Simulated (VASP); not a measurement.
# SbAs (R-3m) in VASP: a series of runs, part 2 of 2

VASP 6.6.1.

### 3 Phonons, PBEsol

Contents of POSCAR:

```
SbAs
1.0
    2.0127500000      1.1620617543      3.6123333333
   -2.0127500000      1.1620617543      3.6123333333
    0.0000000000     -2.3241235086      3.6123333333
Sb As
1 1
Direct
    0.5000000000      0.5000000000      0.5000000000
    0.0000000000      0.0000000000      0.0000000000
```

Contents of INCAR.step1:

```
SYSTEM = SbAs
ALGO     = Normal         ! electronic algorithm
EDIFF    = 1E-8           ! SCF threshold, eV
EDIFFG   = -0.002         ! ionic threshold
ENCUT    = 450            ! plane-wave cutoff, eV
GGA      = PS             ! functional
IBRION   = 2              ! ionic algorithm
ISIF     = 3              ! what is computed and relaxed
ISMEAR   = -1             ! smearing method
LASPH    = .TRUE.         ! aspherical terms in the spheres
LCHARG   = .FALSE.        ! write CHGCAR
LREAL    = .FALSE.        ! projectors in reciprocal space
LWAVE    = .FALSE.        ! write WAVECAR
NBANDS   = 22             ! bands
NELM     = 80             ! most SCF steps
NSW      = 40             ! ionic steps
PREC     = Accurate       ! precision mode
SIGMA    = 0.05           ! smearing width, eV
```

Contents of INCAR.step2:

```
SYSTEM = SbAs
ALGO     = Normal         ! electronic algorithm
EDIFF    = 1E-8           ! SCF threshold, eV
ENCUT    = 450            ! plane-wave cutoff, eV
GGA      = PS             ! functional
IBRION   = 6              ! ionic algorithm
ISIF     = 2              ! what is computed and relaxed
ISMEAR   = -1             ! smearing method
LASPH    = .TRUE.         ! aspherical terms in the spheres
LCHARG   = .FALSE.        ! write CHGCAR
LREAL    = .FALSE.        ! projectors in reciprocal space
LWAVE    = .FALSE.        ! write WAVECAR
NBANDS   = 22             ! bands
NELM     = 80             ! most SCF steps
NFREE    = 2            
NSW      = 1              ! ionic steps
POTIM    = 0.015          ! step
PREC     = Accurate       ! precision mode
SIGMA    = 0.05           ! smearing width, eV
```

Contents of KPOINTS:

```
k-points
0
G
  6 6 6
  0 0 0
```

Potentials or basis: VASP PAW PBE potentials, release 64 (Sb_d_GW, As_GW).

Run with:

```
$ cat potpaw_PBE.64/Sb_d_GW/POTCAR potpaw_PBE.64/As_GW/POTCAR > POTCAR
$ cp INCAR.step1 INCAR
$ mpirun -np 1 vasp_std > vasp.out
$ cp CONTCAR POSCAR
$ cp INCAR.step2 INCAR
$ mpirun -np 1 vasp_std > vasp.out
```

OUTCAR:

```text
SYSTEM = SbAs
   EDIFF = 1E-8
   ENCUT = 450
   GGA = PS
   IBRION = 6
   ISIF = 2
   ISMEAR = -1
   LASPH = .TRUE.
   LREAL = .FALSE.
   NELM = 80
   NFREE = 2
   NSW = 1
   POTIM = 0.015
   PREC = Accurate

 ion  position               nearest neighbor table
   1  0.500  0.500  0.500-   2 2.88   2 2.88   2 2.88   2 2.88   2 2.88   2 2.88
   2  0.000  0.000  0.000-   1 2.88   1 2.88   1 2.88   1 2.88   1 2.88   1 2.88

  LATTYP: Found a face centered cubic cell.
 ALAT       =     5.7631655380

  Lattice vectors:

 A1 = (   2.0375855859,   1.1764005865,   3.3273660978)
 A2 = (  -2.0375855859,   1.1764005865,   3.3273660978)
 A3 = (   0.0000000000,  -2.3528011730,   3.3273660978)

Analysis of symmetry for initial positions (statically):
=====================================================================
 Subroutine PRICEL returns:
 Original cell was already a primitive cell.

 Routine SETGRP: Setting up the symmetry group for a
 face centered cubic supercell.

 Subroutine GETGRP returns: Found 48 space group operations
 (whereof 48 operations were pure point group operations)
 out of a pool of 48 trial point group operations.

The static configuration has the point symmetry O_h .

Analysis of symmetry for dynamics (positions and initial velocities):
=====================================================================
 Subroutine PRICEL returns:
 Original cell was already a primitive cell.

 Routine SETGRP: Setting up the symmetry group for a
 face centered cubic supercell.

 Subroutine GETGRP returns: Found 48 space group operations
[... 292 lines left out ...]
  ext. energy  EPLUGINS =         0.00000000
  ---------------------------------------------------
  free energy    TOTEN  =        -9.63342393 eV

  energy without entropy =       -9.62648165  energy(sigma->0) =       -9.62995279

 E-fermi :   5.9112     XC(G=0): -10.4958

 val. band max:        5.7249289751   @ k =   0.1667   0.1667   0.0000
 cond. band min:       6.0050036726   @ k =  -0.3333  -0.6667  -0.5000
 fundamental gap:      0.2800746974
 Fermi energy:         5.9111812546

 k-point     1 :       0.0000    0.0000    0.0000
  band No.  band energies     occupation
      1     -23.4963      2.00000
      2     -23.4963      2.00000
      3     -23.4937      2.00000
      4     -23.4936      2.00000
      5     -23.4936      2.00000
      6      -8.1219      2.00000
[... 589 lines left out ...]
     21      22.0132      0.00000
     22      22.7023      0.00000

 [... further k-points ...]

------------------------ aborting loop because EDIFF is reached ----------------------------------------

  FORCE on cell =-STRESS in cart. coord.  units (eV):
  Direction    XX          YY          ZZ          XY          YZ          ZX
  --------------------------------------------------------------------------------------
  -------------------------------------------------------------------------------------
  Total        0.0049654      0.0045113      0.0023702      0.0000000      0.0030280      0.0000000
  in kB        0.1662428      0.1510401      0.0793541      0.0000000      0.1013795      0.0000000
  external PRESSURE =       0.1322123 kB  Pullay stress =       0.0000000 kB
[... 17 lines left out ...]
  FREE ENERGIE OF THE ION-ELECTRON SYSTEM (eV)
  ---------------------------------------------------
  free  energy   TOTEN  =        -9.6334239277 eV

  energy  without entropy=       -9.6264816503  energy(sigma->0) =       -9.62995279

 INTERNAL STRAIN TENSORS FROM DISPLACED ATOMS
 ============================================

 INTERNAL STRAIN TENSOR FOR ION    1 for displacements in x,y,z  (eV/Angst):
          X           Y           Z          XY          YZ          ZX
  --------------------------------------------------------------------------------
  x     0.00000     0.00000     0.00000     0.00000     0.00000     0.00000
  y     0.00000     0.00000     0.00000     0.00000     0.00000     0.00000
  z     0.00000     0.00000     0.00000     0.00000     0.00000     0.00000

 INTERNAL STRAIN TENSOR FOR ION    2 for displacements in x,y,z  (eV/Angst):
          X           Y           Z          XY          YZ          ZX
  --------------------------------------------------------------------------------
  x     0.00000     0.00000     0.00000     0.00000     0.00000     0.00000
  y     0.00000     0.00000     0.00000     0.00000     0.00000     0.00000
  z     0.00000     0.00000     0.00000     0.00000     0.00000     0.00000

 Eigenvectors and eigenvalues of the dynamical matrix
 ----------------------------------------------------

   1 f  =    0.013263 THz     0.083331 2PiTHz    0.442392 cm-1     0.054850 meV
             X         Y         Z           dx          dy          dz
      0.000000  0.000000  4.991049     0.000000   -0.000000   -0.788367
      0.000000  0.000000  0.000000    -0.000000    0.000000   -0.615206
[... 21 lines left out ...]
   6 f/i=    5.209294 THz    32.730962 2PiTHz  173.763355 cm-1    21.543901 meV
             X         Y         Z           dx          dy          dz
      0.000000  0.000000  4.991049     0.000000   -0.000000   -0.615206
      0.000000  0.000000  0.000000    -0.000000    0.000000    0.788367

 ELASTIC MODULI CONTR FROM IONIC RELAXATION (kBar)
 Direction    XX          YY          ZZ          XY          YZ          ZX
 --------------------------------------------------------------------------------
 XX           0.0000      0.0000      0.0000      0.0000      0.0000      0.0000
 YY           0.0000      0.0000      0.0000      0.0000      0.0000      0.0000
 ZZ           0.0000      0.0000      0.0000      0.0000      0.0000      0.0000
 XY           0.0000      0.0000      0.0000      0.0000      0.0000      0.0000
 YZ           0.0000      0.0000      0.0000      0.0000      0.0000      0.0000
 ZX           0.0000      0.0000      0.0000      0.0000      0.0000      0.0000
 --------------------------------------------------------------------------------
```

OUTCAR.step1:

```text
SYSTEM = SbAs
   EDIFF = 1E-8
   EDIFFG = -0.002
   ENCUT = 450
   GGA = PS
   IBRION = 2
   ISIF = 3
   ISMEAR = -1
   LASPH = .TRUE.
[... 1108 lines left out ...]
  -------------------------------------------------------------------------------------
  Total        0.0008666      0.0008666      0.0024009     -0.0000000     -0.0000000      0.0000000
  in kB        0.0290156      0.0290156      0.0803832     -0.0000000     -0.0000000      0.0000000
  external PRESSURE =       0.0461381 kB  Pullay stress =       0.0000000 kB
[... 17 lines left out ...]
  FREE ENERGIE OF THE ION-ELECTRON SYSTEM (eV)
  ---------------------------------------------------
  free  energy   TOTEN  =        -9.6331428862 eV

  energy  without entropy=       -9.6261556281  energy(sigma->0) =       -9.62964926

 reached required accuracy - stopping structural energy minimisation
```

OSZICAR.step1:

```text
N       E                     dE             d eps       ncg     rms          rms(c)
DAV:   1     0.123481565615E+03    0.12348E+03   -0.61667E+03  2026   0.761E+03
DAV:   2     0.488778612352E+01   -0.11859E+03   -0.11309E+03  2340   0.112E+03
DAV:   3    -0.920967840903E+01   -0.14097E+02   -0.14044E+02  2310   0.120E+02
[... 96 lines left out ...]
DAV:   2    -0.963315005237E+01    0.16046E-04   -0.29336E-05  2330   0.255E-01    0.164E-02
DAV:   3    -0.963314256494E+01    0.74874E-05   -0.85076E-06  2206   0.271E-01    0.258E-03
DAV:   4    -0.963314279586E+01   -0.23092E-06   -0.16765E-06  2256   0.294E-02    0.106E-03
DAV:   5    -0.963314288636E+01   -0.90495E-07   -0.73897E-08  2148   0.922E-03    0.328E-04
DAV:   6    -0.963314288620E+01    0.15507E-09   -0.27219E-09  1040   0.329E-03
   9 F= -.96331429E+01 E0= -.96296493E+01  d E =-.251527E-04
```

Wall time 3.9 min (1 thread of Intel Xeon Platinum 8488C (Sapphire Rapids), shared host); peak memory 0.22 GiB.

The run converged, but some of its settings lie outside the range that counts as converged, so its numbers aren't taken as properties of the crystal.

What came out:

* Relaxed volume: 23.93 Å³/atom
* Relaxed cell: a = 4.075 Å, b = 4.075 Å, c = 4.075 Å, α = 60.00°, β = 60.00°, γ = 60.00°
* Space group after relaxing (to 0.05 Å): Fm-3m (No. 225)
* Highest phonon frequency at Γ, LO-TO splitting left out: 0 cm⁻¹
* Most unstable mode: 174i cm⁻¹

Caveat: some modes are imaginary; the PAW data sets were made with another functional, which shifts forces and pressure a little.

### 4 Hyperfine couplings, HSEsol+D3(BJ), collinear spin, ferromagnetic start (atoms moved at random, drawn with an rms of 0.1 Å)

Contents of POSCAR:

```
SbAs
1.0
    2.0127500000      1.1620617543      3.6123333333
   -2.0127500000      1.1620617543      3.6123333333
    0.0000000000     -2.3241235086      3.6123333333
Sb As
1 1
Direct
    0.4929800000      0.4783030000      0.5367470000
    0.0104600000     -0.0109600000      0.0094280000
```

Contents of INCAR.step1:

```
SYSTEM = SbAs
PREC = Accurate
ENCUT = 520
EDIFF = 1E-5
ISMEAR = -1
SIGMA = 0.05
LREAL = .False.
LASPH = .True.
NELM = 80
ALGO = Normal
ISIF = 2
LWAVE = .True.
LCHARG = .False.
ISPIN = 2
MAGMOM = 0.5 0
LORBIT = 11
GGA = PE
```

Contents of INCAR.step2:

```
SYSTEM = SbAs
PREC = Accurate
ENCUT = 520
EDIFF = 1E-6
ISMEAR = -1
SIGMA = 0.05
LREAL = .False.
LASPH = .True.
NELM = 80
ALGO = Normal
ISIF = 2
LWAVE = .False.
LCHARG = .False.
ISPIN = 2
MAGMOM = 0.5 0
LORBIT = 11
GGA = PS
LHFCALC = .True.
HFSCREEN = 0.2
PRECFOCK = Normal
IVDW = 12
VDW_S6 = 1.0
VDW_S8 = 2.9215
VDW_A1 = 0.465
VDW_A2 = 6.2003
LHYPERFINE = .True.
ISTART = 1
```

Contents of KPOINTS:

```
regular mesh
0
Gamma
  4 4 4
  0 0 0
```

Potentials or basis: VASP PAW PBE potentials, release 64 (Sb, As).

Run with:

```
$ cat potpaw_PBE.64/Sb/POTCAR potpaw_PBE.64/As/POTCAR > POTCAR
$ cp INCAR.step1 INCAR
$ mpirun -np 1 vasp_std > vasp.out
$ cp INCAR.step2 INCAR
$ mpirun -np 1 vasp_std > vasp.out
```

OUTCAR:

```text
SYSTEM = SbAs
   PREC = Accurate
   ENCUT = 520
   EDIFF = 1E-6
   ISMEAR = -1
   LREAL = .False.
   LASPH = .True.
   NELM = 80
   ISIF = 2
   ISPIN = 2
   LORBIT = 11
   GGA = PS
   LHFCALC = .True.
   HFSCREEN = 0.2
   PRECFOCK = Normal
   IVDW = 12
   ISTART = 1
 IVDW          = 12

 ion  position               nearest neighbor table
   1  0.493  0.478  0.537-   2 2.87   2 2.90   2 2.92   2 2.97   2 2.99   2 3.02
   2  0.010  0.989  0.009-   1 2.87   1 2.90   1 2.92   1 2.97   1 2.99   1 3.02

  LATTYP: Found a trigonal (rhomboedric) cell.
 ALAT       =     4.2954047765
 COS(alpha) =     0.5608615397

  Lattice vectors:

 A1 = (   2.0127500000,   1.1620617543,   3.6123333333)
 A2 = (  -2.0127500000,   1.1620617543,   3.6123333333)
 A3 = (   0.0000000000,  -2.3241235086,   3.6123333333)

Analysis of symmetry for initial positions (statically):
=====================================================================
 Subroutine PRICEL returns:
 Original cell was already a primitive cell.

 Routine SETGRP: Setting up the symmetry group for a
 trigonal (rhombohedral) supercell.

 Subroutine GETGRP returns: Found  1 space group operations
 (whereof  1 operations were pure point group operations)
 out of a pool of 12 trial point group operations.

The static configuration has the point symmetry C_1 .

Analysis of symmetry for dynamics (positions and initial velocities):
=====================================================================
 Subroutine PRICEL returns:
 Original cell was already a primitive cell.

 Routine SETGRP: Setting up the symmetry group for a
 trigonal (rhombohedral) supercell.

 Subroutine GETGRP returns: Found  1 space group operations
 (whereof  1 operations were pure point group operations)
 out of a pool of 12 trial point group operations.

The dynamic configuration has the point symmetry C_1 .

Analysis of structural, dynamic, and magnetic symmetry:
=====================================================================
 Subroutine PRICEL returns:
 Original cell was already a primitive cell.

 Routine SETGRP: Setting up the symmetry group for a
 trigonal (rhombohedral) supercell.

 Subroutine GETGRP returns: Found  1 space group operations
 (whereof  1 operations were pure point group operations)
 out of a pool of 12 trial point group operations.

The overall configuration has the point symmetry C_1 .

 Subroutine INISYM returns: Found  1 space group operations
 (whereof  1 operations are pure point group operations),
 and found     1 'primitive' translations

----------------------------------------------------------------------------------------

                                     Primitive cell

  volume of cell :      50.6942

  direct lattice vectors                    reciprocal lattice vectors
     2.012750000  1.162061754  3.612333333     0.248416346  0.143423244  0.092276460
[... 138 lines left out ...]
  free energy    TOTEN  =       -11.08323353 eV

  energy without entropy =      -11.07614971  energy(sigma->0) =      -11.07969162

 E-fermi :   6.0995     XC(G=0):  -8.2841

 val. band max:        6.0583759446   @ k =   0.5000   0.2500  -0.2500
 cond. band min:       6.1279560276   @ k =  -0.2500   0.5000   0.2500
 fundamental gap:      0.0695800830
 Fermi energy:         6.0995270991

 spin component 1

 k-point     1 :       0.0000    0.0000    0.0000
  band No.  band energies     occupation
      1      -8.8386      1.00000
      2       0.5051      1.00000
      3       3.2761      1.00000
      4       4.5558      1.00000
      5       4.5594      1.00000
      6      10.1208      0.00000
      7      10.1655      0.00000
      8      10.6939      0.00000
      9      11.3627      0.00000
[... 265 lines left out ...]
 k-point    24 :       0.5000    0.2500    0.2500
  band No.  band energies     occupation
      1      -6.9164      1.00000
      2      -3.7062      1.00000
      3       1.2888      1.00000
      4       4.7165      1.00000
      5       5.4413      1.00000
      6       7.3465      0.00000
      7       8.2139      0.00000
      8      11.5891      0.00000
      9      13.5730      0.00000

 [... further k-points ...]

 spin component 2

 k-point     1 :       0.0000    0.0000    0.0000
  band No.  band energies     occupation
      1      -8.8387      1.00000
      2       0.5050      1.00000
      3       3.2761      1.00000
      4       4.5557      1.00000
      5       4.5593      1.00000
      6      10.1208      0.00000
      7      10.1655      0.00000
      8      10.6939      0.00000
      9      11.3627      0.00000
[... 265 lines left out ...]
 k-point    24 :       0.5000    0.2500    0.2500
  band No.  band energies     occupation
      1      -6.9164      1.00000
      2      -3.7062      1.00000
      3       1.2887      1.00000
      4       4.7165      1.00000
      5       5.4413      1.00000
      6       7.3465      0.00000
      7       8.2138      0.00000
      8      11.5890      0.00000
      9      13.5730      0.00000

 [... further k-points ...]

------------------------ aborting loop because EDIFF is reached ----------------------------------------

 Edisp (eV)   -0.76359

 E8    (eV) :    -0.5011

  FORCE on cell =-STRESS in cart. coord.  units (eV):
  Direction    XX          YY          ZZ          XY          YZ          ZX
  --------------------------------------------------------------------------------------
  -------------------------------------------------------------------------------------
  Total      -2.15776    -1.88879    -4.17676     0.06666    -0.04484     0.00315
  in kB     -68.19553   -59.69473  -132.00562     2.10676    -1.41728     0.09945
  external pressure =      -86.63 kB  Pullay stress =        0.00 kB

 VOLUME and BASIS-vectors are now :
 -----------------------------------------------------------------------------
  energy-cutoff  :      520.00
  volume of cell :       50.69
      direct lattice vectors                 reciprocal lattice vectors
     2.012750000  1.162061754  3.612333333     0.248416346  0.143423244  0.092276460
    -2.012750000  1.162061754  3.612333333    -0.248416346  0.143423244  0.092276460
     0.000000000 -2.324123509  3.612333333     0.000000000 -0.286846488  0.092276460

 POSITION                                       TOTAL-FORCE (eV/Angst)
 -----------------------------------------------------------------------------------
      0.02954     -0.11878      5.44751        -0.111418     -0.606864     -0.060776
     -1.96964      1.13957      3.64458         0.111418      0.606864      0.060776
 -----------------------------------------------------------------------------------
    total drift:                                0.000040      0.000177      0.000015

  FREE ENERGIE OF THE ION-ELECTRON SYSTEM (eV)
  ---------------------------------------------------
  free  energy   TOTEN  =       -11.8468191738 eV

  energy  without entropy=      -11.8397353589  energy(sigma->0) =      -11.84327727

 Fermi contact (isotropic) hyperfine coupling parameter (MHz)
 -------------------------------------------------------------
  ion      A_pw      A_1PS     A_1AE     A_1c      A_tot
 -------------------------------------------------------------
   1      -0.000    -0.000    -0.042     0.000    -0.042
   2       0.000     0.000     0.005     0.000     0.005
 -------------------------------------------------------------

 Dipolar hyperfine coupling parameters (MHz)
 ---------------------------------------------------------------------
  ion      A_xx      A_yy      A_zz      A_xy      A_xz      A_yz
 ---------------------------------------------------------------------
   1       0.001    -0.001     0.000    -0.000     0.001    -0.001
   2      -0.002     0.002     0.000     0.001    -0.001     0.003
 ---------------------------------------------------------------------

 Total hyperfine coupling parameters after diagonalization (MHz)
 (convention: |A_zz| > |A_xx| > |A_yy|)
 ----------------------------------------------------------------------
  ion      A_xx      A_yy      A_zz     asymmetry (A_yy - A_xx)/ A_zz
 ----------------------------------------------------------------------
   1      -0.042    -0.040    -0.044      -0.041
   2       0.004     0.001     0.009      -0.384
 ---------------------------------------------------------------------

 total charge

# of ion       s       p       d       tot
------------------------------------------
    1        1.259   1.167   0.047   2.473
    2        1.324   1.352   0.034   2.710
--------------------------------------------------
tot          2.583   2.518   0.082   5.183

 magnetization (x)

# of ion       s       p       d       tot
------------------------------------------
    1       -0.000   0.000  -0.000   0.000
    2        0.000  -0.000   0.000  -0.000
--------------------------------------------------
tot         -0.000  -0.000  -0.000  -0.000
```

Wall time 13 min (1 thread of Intel Xeon Platinum 8488C (Sapphire Rapids), shared host); peak memory 0.32 GiB.

The run converged, but a check on its numbers failed (symmetry, net force, bounds or a known fault of this set-up), so they aren't taken as properties of the crystal.

Caveat: the k mesh is coarse (spacing up to 0.47 Å⁻¹), so the values aren't converged, least of all with exact exchange; the PAW data sets were made with another functional, which shifts forces and pressure a little; pairwise dispersion overbinds metals, which lowers pressure and volume.
